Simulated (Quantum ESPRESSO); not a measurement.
# SnS (Pnma) in Quantum ESPRESSO: band structure with LDA

Aim: the band structure of SnS with LDA.

Everything below comes from runs of Quantum ESPRESSO 7.5. Logs are shortened: lines on timing, memory, paths and dates and some standing lists are left out, and cuts for length are marked.

**The experiment to reproduce.**

“Linear dichroism of the optical properties of SnS and SnSe van der Waals crystals”, 2024, arxiv:2409.17412 reports, for a bulk crystal of SnS at 20 K: band gap 1.16 eV (indirect).

How close the calculation comes is told below.

## (1) The structure

Symmetry: Pnma, No. 62, orthorhombic system. The conventional cell has a = 11.200 Å, b = 3.987 Å, c = 4.334 Å, α = 90.00°, β = 90.00°, γ = 90.00°. Sn (site symmetry m) has 3 S at 2.63 to 2.67 Å as nearest neighbours. S (site symmetry m) has 3 Sn at 2.63 to 2.67 Å as nearest neighbours.

## (2) Band structure, LDA

pw.in

```
&CONTROL
  calculation = 'scf'
  prefix = 'pwscf'
  outdir = './tmp'
  pseudo_dir = './pseudo'
  tprnfor = .true.
  tstress = .true.
  disk_io = 'low'
/
&SYSTEM
  ibrav = 0
  nat = 8
  ntyp = 2
  ecutwfc = 72
  nbnd = 52
  occupations = 'smearing'
  smearing = 'fd'
  degauss = 0.00367493
/
&ELECTRONS
  conv_thr = 1.6d-09
  electron_maxstep = 120
  mixing_beta = 0.5
/
ATOMIC_SPECIES
Sn   118.7100 Sn.upf
S     32.0600 S.upf
CELL_PARAMETERS angstrom
  11.2000000000    0.0000000000    0.0000000000
   0.0000000000    3.9870000000    0.0000000000
   0.0000000000    0.0000000000    4.3340000000
ATOMIC_POSITIONS angstrom
Sn     9.8627200000    2.9902500000    3.8147868000
Sn     6.9372800000    0.9967500000    1.6477868000
Sn     4.2627200000    2.9902500000    2.6862132000
Sn     1.3372800000    0.9967500000    0.5192132000
S      1.6710400000    2.9902500000    2.2567138000
S      3.9289600000    0.9967500000    0.0897138000
S      7.2710400000    2.9902500000    4.2442862000
S      9.5289600000    0.9967500000    2.0772862000
K_POINTS automatic
3 7 6 0 0 0
```

pp_density.in

```
&INPUTPP
  prefix = 'pwscf'
  outdir = './tmp'
  filplot = 'density.dat'
  plot_num = 0
/
&PLOT
  nfile = 1
  filepp(1) = 'density.dat'
  iflag = 3
  output_format = 6
  fileout = 'density.cube'
/
```

pp_potential.in

```
&INPUTPP
  prefix = 'pwscf'
  outdir = './tmp'
  filplot = 'potential.dat'
  plot_num = 11
/
&PLOT
  nfile = 1
  filepp(1) = 'potential.dat'
  iflag = 3
  output_format = 6
  fileout = 'potential.cube'
/
```

pp_elf.in

```
&INPUTPP
  prefix = 'pwscf'
  outdir = './tmp'
  filplot = 'elf.dat'
  plot_num = 8
/
&PLOT
  nfile = 1
  filepp(1) = 'elf.dat'
  iflag = 3
  output_format = 6
  fileout = 'elf.cube'
/
```

bands.in

```
&CONTROL
  calculation = 'bands'
  prefix = 'pwscf'
  outdir = './tmp'
  pseudo_dir = './pseudo'
  disk_io = 'low'
  verbosity = 'high'
/
&SYSTEM
  ibrav = 0
  nat = 8
  ntyp = 2
  ecutwfc = 72
  nbnd = 52
  occupations = 'smearing'
  smearing = 'fd'
  degauss = 0.00367493
/
&ELECTRONS
  conv_thr = 1d-08
  electron_maxstep = 120
  mixing_beta = 0.5
  diago_full_acc = .true.
/
ATOMIC_SPECIES
Sn   118.7100 Sn.upf
S     32.0600 S.upf
CELL_PARAMETERS angstrom
  11.2000000000    0.0000000000    0.0000000000
   0.0000000000    3.9870000000    0.0000000000
   0.0000000000    0.0000000000    4.3340000000
ATOMIC_POSITIONS angstrom
Sn     9.8627200000    2.9902500000    3.8147868000
Sn     6.9372800000    0.9967500000    1.6477868000
Sn     4.2627200000    2.9902500000    2.6862132000
Sn     1.3372800000    0.9967500000    0.5192132000
S      1.6710400000    2.9902500000    2.2567138000
S      3.9289600000    0.9967500000    0.0897138000
S      7.2710400000    2.9902500000    4.2442862000
S      9.5289600000    0.9967500000    2.0772862000
K_POINTS crystal
60
 0.0000000000  0.0000000000  0.0000000000 1
 0.0000000000  0.0833333333  0.0000000000 1
 0.0000000000  0.1666666667  0.0000000000 1
 0.0000000000  0.2500000000  0.0000000000 1
 0.0000000000  0.3333333333  0.0000000000 1
 0.0000000000  0.4166666667  0.0000000000 1
 0.0000000000  0.5000000000  0.0000000000 1
 0.0000000000  0.5000000000  0.1000000000 1
 0.0000000000  0.5000000000  0.2000000000 1
 0.0000000000  0.5000000000  0.3000000000 1
 0.0000000000  0.5000000000  0.4000000000 1
 0.0000000000  0.5000000000  0.5000000000 1
 0.0000000000  0.4166666667  0.5000000000 1
 0.0000000000  0.3333333333  0.5000000000 1
 0.0000000000  0.2500000000  0.5000000000 1
 0.0000000000  0.1666666667  0.5000000000 1
 0.0000000000  0.0833333333  0.5000000000 1
 0.0000000000  0.0000000000  0.5000000000 1
 0.0000000000  0.0000000000  0.4000000000 1
 0.0000000000  0.0000000000  0.3000000000 1
 0.0000000000  0.0000000000  0.2000000000 1
 0.0000000000  0.0000000000  0.1000000000 1
 0.0000000000  0.0000000000  0.0000000000 1
 0.2500000000  0.0000000000  0.0000000000 1
 0.5000000000  0.0000000000  0.0000000000 1
 0.5000000000  0.0833333333  0.0000000000 1
 0.5000000000  0.1666666667  0.0000000000 1
 0.5000000000  0.2500000000  0.0000000000 1
 0.5000000000  0.3333333333  0.0000000000 1
 0.5000000000  0.4166666667  0.0000000000 1
 0.5000000000  0.5000000000  0.0000000000 1
 0.5000000000  0.5000000000  0.0833333333 1
 0.5000000000  0.5000000000  0.1666666667 1
 0.5000000000  0.5000000000  0.2500000000 1
 0.5000000000  0.5000000000  0.3333333333 1
 0.5000000000  0.5000000000  0.4166666667 1
 0.5000000000  0.5000000000  0.5000000000 1
 0.5000000000  0.4285714286  0.5000000000 1
 0.5000000000  0.3571428571  0.5000000000 1
 0.5000000000  0.2857142857  0.5000000000 1
 0.5000000000  0.2142857143  0.5000000000 1
 0.5000000000  0.1428571429  0.5000000000 1
 0.5000000000  0.0714285714  0.5000000000 1
 0.5000000000  0.0000000000  0.5000000000 1
 0.5000000000  0.0000000000  0.4285714286 1
 0.5000000000  0.0000000000  0.3571428571 1
 0.5000000000  0.0000000000  0.2857142857 1
 0.5000000000  0.0000000000  0.2142857143 1
 0.5000000000  0.0000000000  0.1428571429 1
 0.5000000000  0.0000000000  0.0714285714 1
 0.5000000000  0.0000000000  0.0000000000 1
 0.0000000000  0.0000000000  0.5000000000 1
 0.2500000000  0.0000000000  0.5000000000 1
 0.5000000000  0.0000000000  0.5000000000 1
 0.5000000000  0.5000000000  0.0000000000 1
 0.2500000000  0.5000000000  0.0000000000 1
 0.0000000000  0.5000000000  0.0000000000 1
 0.0000000000  0.5000000000  0.5000000000 1
 0.2500000000  0.5000000000  0.5000000000 1
 0.5000000000  0.5000000000  0.5000000000 1
```

Potentials or basis: PseudoDojo 0.4.1 SR LDA standard.

The run is started by

```bash
$ OMP_NUM_THREADS=1 pw.x -in pw.in > pw.out
$ OMP_NUM_THREADS=1 pp.x -in pp_density.in > pp_density.out
$ OMP_NUM_THREADS=1 pp.x -in pp_potential.in > pp_potential.out
$ OMP_NUM_THREADS=1 pp.x -in pp_elf.in > pp_elf.out
$ OMP_NUM_THREADS=1 pw.x -in bands.in > bands.out
```

pw.out:

```text
This program is part of the open-source Quantum ESPRESSO suite
     for quantum simulation of materials; please cite
         "P. Giannozzi et al., J. Phys.:Condens. Matter 21 395502 (2009);
         "P. Giannozzi et al., J. Phys.:Condens. Matter 29 465901 (2017);
         "P. Giannozzi et al., J. Chem. Phys. 152 154105 (2020);
     in publications or presentations arising from this work. More details at

     Message from routine setup:
     using ibrav=0 with symmetry is DISCOURAGED, use correct ibrav instead

     G-vector sticks info
     --------------------
     sticks:   dense  smooth     PW     G-vecs:    dense   smooth      PW
     Sum        3663    3663   1029               107779   107779   16147

     Using Slab Decomposition

     bravais-lattice index     =            0
     lattice parameter (alat)  =      21.1649  a.u.
     unit-cell volume          =    1306.0198 (a.u.)^3
     number of atoms/cell      =            8
     number of atomic types    =            2
     number of electrons       =        80.00
     number of Kohn-Sham states=           52
     kinetic-energy cutoff     =      72.0000  Ry
     charge density cutoff     =     288.0000  Ry
     scf convergence threshold =      1.6E-09
     mixing beta               =       0.5000
     number of iterations used =            8  plain     mixing
     Exchange-correlation= SLA  PW   NOGX NOGC
                           (   1   4   0   0   0   0   0)

     celldm(1)=  21.164933  celldm(2)=   0.000000  celldm(3)=   0.000000
     celldm(4)=   0.000000  celldm(5)=   0.000000  celldm(6)=   0.000000

     crystal axes: (cart. coord. in units of alat)
               a(1) = (   1.000000   0.000000   0.000000 )
               a(2) = (   0.000000   0.355982   0.000000 )
               a(3) = (   0.000000   0.000000   0.386964 )

     reciprocal axes: (cart. coord. in units 2 pi/alat)
               b(1) = (  1.000000  0.000000  0.000000 )
               b(2) = (  0.000000  2.809130  0.000000 )
               b(3) = (  0.000000  0.000000  2.584218 )

     PseudoPot. # 1 for Sn read from file:
     Sn.upf
     Pseudo is Norm-conserving + core correction, Zval = 14.0
     Generated using ONCVPSP code by D. R. Hamann
     Using radial grid of 1608 points,  6 beta functions with:
                l(1) =   0
                l(2) =   0
                l(3) =   1
                l(4) =   1
                l(5) =   2
                l(6) =   2

     PseudoPot. # 2 for S  read from file:
     S.upf
     Pseudo is Norm-conserving + core correction, Zval =  6.0
     Generated using ONCVPSP code by D. R. Hamann
     Using radial grid of 1132 points,  6 beta functions with:
                l(1) =   0
                l(2) =   0
                l(3) =   1
                l(4) =   1
                l(5) =   2
                l(6) =   2

     atomic species   valence    mass     pseudopotential
     Sn               14.00   118.71000     Sn( 1.00)
     S                 6.00    32.06000     S ( 1.00)

      8 Sym. Ops., with inversion, found ( 6 have fractional translation)

   Cartesian axes

     site n.     atom                  positions (alat units)
         1        Sn     tau(   1) = (   0.8806000   0.2669866   0.3406060  )
         2        Sn     tau(   2) = (   0.6194000   0.0889955   0.1471238  )
         3        Sn     tau(   3) = (   0.3806000   0.2669866   0.2398405  )
         4        Sn     tau(   4) = (   0.1194000   0.0889955   0.0463583  )
         5        S      tau(   5) = (   0.1492000   0.2669866   0.2014923  )
         6        S      tau(   6) = (   0.3508000   0.0889955   0.0080102  )
         7        S      tau(   7) = (   0.6492000   0.2669866   0.3789541  )
         8        S      tau(   8) = (   0.8508000   0.0889955   0.1854720  )

     number of k points=    32  Fermi-Dirac smearing, width (Ry)=  0.0037
                       cart. coord. in units 2pi/alat
        k(    1) = (   0.0000000   0.0000000   0.0000000), wk =   0.0158730
        k(    2) = (   0.0000000   0.0000000   0.4307030), wk =   0.0317460
        k(    3) = (   0.0000000   0.0000000   0.8614059), wk =   0.0317460
        k(    4) = (   0.0000000   0.0000000  -1.2921089), wk =   0.0158730
        k(    5) = (   0.0000000   0.4013042   0.0000000), wk =   0.0317460
        k(    6) = (   0.0000000   0.4013042   0.4307030), wk =   0.0634921
[... 24 lines left out ...]
        k(   31) = (   0.3333333   1.2039127   0.8614059), wk =   0.1269841
        k(   32) = (   0.3333333   1.2039127  -1.2921089), wk =   0.0634921

     Dense  grid:   107779 G-vectors     FFT dimensions: ( 120,  48,  48)

     Initial potential from superposition of free atoms

     starting charge      79.9950, renormalised to      80.0000
     Starting wfcs are   52 randomized atomic wfcs

     Self-consistent Calculation

     iteration #  1     ecut=    72.00 Ry     beta= 0.50
     Davidson diagonalization with overlap
     ethr =  1.00E-02,  avg # of iterations =  4.1

     Threshold (ethr) on eigenvalues was too large:
     Diagonalizing with lowered threshold

     Davidson diagonalization with overlap
     ethr =  4.15E-04,  avg # of iterations =  2.2

     total energy              =    -717.28044581 Ry
     estimated scf accuracy    <       0.31930182 Ry

     iteration #  2     ecut=    72.00 Ry     beta= 0.50
     Davidson diagonalization with overlap
     ethr =  3.99E-04,  avg # of iterations =  2.1

     total energy              =    -717.36201552 Ry
     estimated scf accuracy    <       0.05725051 Ry

     iteration #  3     ecut=    72.00 Ry     beta= 0.50
     Davidson diagonalization with overlap
     ethr =  7.16E-05,  avg # of iterations =  2.5

     total energy              =    -717.37220867 Ry
     estimated scf accuracy    <       0.00439518 Ry
[... 26 lines left out ...]
     total energy              =    -717.37270704 Ry
     estimated scf accuracy    <       0.00000022 Ry

     iteration #  8     ecut=    72.00 Ry     beta= 0.50
     Davidson diagonalization with overlap
     ethr =  2.72E-10,  avg # of iterations =  2.4

     total energy              =    -717.37270708 Ry
     estimated scf accuracy    <       0.00000001 Ry

     iteration #  9     ecut=    72.00 Ry     beta= 0.50
     Davidson diagonalization with overlap
     ethr =  1.53E-11,  avg # of iterations =  3.9

     End of self-consistent calculation

          k = 0.0000 0.0000 0.0000 ( 13447 PWs)   bands (ev):

   -13.0217 -12.9973 -12.9964 -12.9824 -12.9804 -12.9785 -12.9771 -12.9762
   -12.9746 -12.9706 -12.9682 -12.9622 -12.9574 -12.9565 -12.9329 -12.9328
   -12.9197 -12.9187 -12.9159 -12.9029  -5.6572  -5.3254  -4.3660  -3.8497
     0.8251   1.8745   2.5425   3.4062   3.4116   4.5348   4.6410   4.7037
     4.9838   5.0441   5.7664   6.0619   6.2937   6.9428   7.3760   7.6204
     8.9788  11.0034  11.0359  11.0898  11.4208  11.8022  12.2080  13.0112
    13.0781  13.3476  13.6890  14.4423

          k = 0.0000 0.0000 0.4307 ( 13444 PWs)   bands (ev):

   -13.0192 -12.9971 -12.9963 -12.9825 -12.9823 -12.9799 -12.9770 -12.9748
   -12.9735 -12.9691 -12.9668 -12.9622 -12.9580 -12.9539 -12.9345 -12.9301
   -12.9209 -12.9203 -12.9149 -12.9037  -5.5251  -5.2027  -4.3526  -3.8910
     0.4311   1.6207   2.0943   2.7741   3.2526   4.7324   4.8073   5.1917
     5.2374   5.6746   5.8522   6.3278   6.4191   7.0449   7.4515   7.6206
     9.1493  10.1559  11.0904  11.1272  11.1632  11.2941  12.3539  12.4810
    12.5024  13.2262  13.6096  13.6959
[... 283 lines left out ...]
   -13.0129 -13.0112 -13.0069 -13.0054 -12.9784 -12.9769 -12.9724 -12.9718
   -12.9661 -12.9643 -12.9610 -12.9609 -12.9411 -12.9403 -12.9366 -12.9359
   -12.9167 -12.9157 -12.9098 -12.9093  -4.3121  -4.2556  -4.0668  -4.0427
     0.8132   1.0404   1.2152   1.2964   3.2714   3.5797   3.9057   4.2604
     4.3576   4.8083   4.9504   5.4414   5.9484   6.4099   6.6165   6.9306
    10.1478  10.6400  11.0604  11.3117  11.5609  11.9189  12.2411  12.4340
    13.2497  13.4789  13.9408  14.1292

          k = 0.3333 1.2039-1.2921 ( 13500 PWs)   bands (ev):

   -13.0157 -13.0157 -13.0091 -13.0091 -12.9787 -12.9787 -12.9721 -12.9721
   -12.9643 -12.9643 -12.9600 -12.9600 -12.9384 -12.9384 -12.9341 -12.9341
   -12.9164 -12.9164 -12.9091 -12.9091  -4.1364  -4.1364  -4.0602  -4.0602
     1.0711   1.0711   1.4229   1.4229   3.2218   3.2218   3.6391   3.6391
     4.2490   4.2490   4.7124   4.7124   6.1761   6.1761   6.6941   6.6941
    10.5435  10.5435  11.0958  11.0958  12.4949  12.4949  12.6319  12.6319
    14.2825  14.2825  14.4677  14.4678

     the Fermi energy is     8.5174 ev

!    total energy              =    -717.37270708 Ry
     estimated scf accuracy    <          1.1E-09 Ry
     smearing contrib. (-TS)   =      -0.00000056 Ry
     internal energy E=F+TS    =    -717.37270652 Ry

     The total energy is F=E-TS. E is the sum of the following terms:
     one-electron contribution =    -226.70963795 Ry
     hartree contribution      =     160.60625555 Ry
     xc contribution           =    -198.85057587 Ry
     ewald contribution        =    -452.41874825 Ry

     convergence has been achieved in   9 iterations

     Forces acting on atoms (cartesian axes, Ry/au):

     atom    1 type  1   force =    -0.00110473    0.00000000   -0.00129442
     atom    2 type  1   force =     0.00110473   -0.00000000   -0.00129442
     atom    3 type  1   force =    -0.00110473   -0.00000000    0.00129442
     atom    4 type  1   force =     0.00110473    0.00000000    0.00129442
     atom    5 type  2   force =    -0.00132806    0.00000000   -0.00057697
     atom    6 type  2   force =     0.00132806    0.00000000   -0.00057697
     atom    7 type  2   force =    -0.00132806   -0.00000000    0.00057697
     atom    8 type  2   force =     0.00132806    0.00000000    0.00057697

     Total force =     0.004469     Total SCF correction =     0.000116

     Computing stress (Cartesian axis) and pressure

          total   stress  (Ry/bohr**3)                   (kbar)     P=      -22.79
  -0.00014088   0.00000000   0.00000000          -20.72        0.00        0.00
   0.00000000  -0.00015911   0.00000000            0.00      -23.41        0.00
   0.00000000   0.00000000  -0.00016482            0.00        0.00      -24.25

=------------------------------------------------------------------------------=
   JOB DONE.
=------------------------------------------------------------------------------=
```

Wall time 20 min (1 thread of Arm Neoverse V1, shared host); peak memory 0.76 GiB.

Results:

| Property | Result |
| --- | --- |
| Free energy | -9760.3529 eV |
| Pressure | -2.3 GPa |
| Largest force | 0.044 eV/Å |
| Band gap on the k mesh | 0.93 eV, indirect (least direct gap 0.97 eV) |
| Band gap along the path | 0.81 eV, indirect (least direct gap 0.92 eV) |

Forces in eV/Å, atoms in the order of the input:
```
Sn  -0.028  0.000 -0.033
Sn   0.028  0.000 -0.033
Sn  -0.028  0.000  0.033
Sn   0.028  0.000  0.033
S   -0.034  0.000 -0.015
S    0.034  0.000 -0.015
S   -0.034  0.000  0.015
S    0.034  0.000  0.015
```

Stress tensor (GPa, compression positive):
```
-2.07  0.00  0.00
 0.00 -2.34  0.00
 0.00  0.00 -2.42
```

Levels at the corners of the path, in eV from the valence-band top:
| point | band 37 | band 38 | band 39 | band 40 | band 41 | band 42 | band 43 | band 44 |
| --- | --- | --- | --- | --- | --- | --- | --- | --- |
| Γ | -1.75 | -1.10 | -0.66 | -0.42 | 0.94 | 2.96 | 3.00 | 3.05 |
| X | -0.93 | -0.93 | -0.84 | -0.84 | 1.30 | 1.30 | 1.68 | 1.68 |
| S | -2.30 | -2.30 | -1.35 | -1.35 | 2.83 | 2.83 | 3.05 | 3.05 |
| Y | -0.88 | -0.88 | -0.04 | -0.04 | 1.51 | 1.51 | 2.01 | 2.01 |
| Γ | -1.75 | -1.10 | -0.66 | -0.42 | 0.94 | 2.96 | 3.00 | 3.05 |
| Z | -1.97 | -1.97 | -0.50 | -0.50 | 2.68 | 2.68 | 2.72 | 2.72 |
| U | -1.00 | -1.00 | -1.00 | -1.00 | 1.67 | 1.67 | 1.67 | 1.67 |
| R | -1.54 | -1.54 | -1.54 | -1.54 | 2.68 | 2.68 | 2.68 | 2.68 |
| T | -0.65 | -0.65 | 0.00 | 0.00 | 1.47 | 1.47 | 1.96 | 1.96 |
| Z | -1.97 | -1.97 | -0.50 | -0.50 | 2.68 | 2.68 | 2.72 | 2.72 |
| Y | -0.88 | -0.88 | -0.04 | -0.04 | 1.51 | 1.51 | 2.01 | 2.01 |
| T | -0.65 | -0.65 | 0.00 | 0.00 | 1.47 | 1.47 | 1.96 | 1.96 |
| U | -1.00 | -1.00 | -1.00 | -1.00 | 1.67 | 1.67 | 1.67 | 1.67 |
| X | -0.93 | -0.93 | -0.84 | -0.84 | 1.30 | 1.30 | 1.68 | 1.68 |
| S | -2.30 | -2.30 | -1.35 | -1.35 | 2.83 | 2.83 | 3.05 | 3.05 |
| R | -1.54 | -1.54 | -1.54 | -1.54 | 2.68 | 2.68 | 2.68 | 2.68 |

Caveat: spin-orbit coupling is left out, which moves the levels of the heavy elements; the mesh misses the band edges, which the band path finds closer together.

## (3) Comparison with measurements

Step 2. Measured gap of SnS: 1.16 eV (indirect; 20 K; “Linear dichroism of the optical properties of SnS and SnSe van der Waals crystals”, 2024, arxiv:2409.17412). This calculation gives 0.81 eV (-0.35 eV). 2 values of this kind are on record (1.09 to 1.16 eV); this one was drawn at random. Spin-orbit coupling on Sn is left out. The value is that of LDA, without temperature or zero-point motion. Semilocal functionals fall short of measured gaps as a rule.
